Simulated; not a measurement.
**TiRh: the effect of functional**

Crystal: TiRh.

```
Rh Ti
1.0
     3.05161    0.00000    0.00000
     0.00000    3.05161    0.00000
     0.00000    0.00000    3.05161
Rh Ti
1 1
Direct
  0.00000 0.00000 0.00000
  0.50000 0.50000 0.50000
```

The cell comes from a database or a generator and needn't be the stable form of this composition.

The cell isn't the ideal one: volume scaled by 0.94.

Alike in all runs:

| Item | Value |
| --- | --- |
| Program | unnamed code |
| Task | single point |
| Potentials or basis | built-in PAW |
| k mesh | 9 × 9 × 9 |
| Occupations | fermi-dirac, width 0.05 eV |
| Spin | no spin polarisation |

| functional | cutoff | pressure (GPa) |
| --- | --- | --- |
| LDA | 420 eV (not typed: the program's choice for these potentials) | ? |
| PBEsol | 420 eV (not typed: the program's choice for these potentials) | 4.3 |
| r2SCAN | 500 eV (not typed: the program's choice for these potentials) | 8.5 |

Question: What does the run with functional LDA give?

Answer: Pressure -1.5 GPa.

Caveats: the PAW data sets come from PBE, with cores solved anew for the run's functional, which leaves a small shift of forces and pressure.

Runs at the PBE level aren't shown here.

Wall time of the runs with 2 atoms in the input: LDA single point, 2.6 s; PBEsol single point, 3 s; r2SCAN single point, 4.9 s. They ran on 2 threads of Intel Xeon at 2.5 GHz (Skylake/Cascade Lake). This isn't a like-for-like benchmark. The hosts were shared with other jobs. The program was a development build.
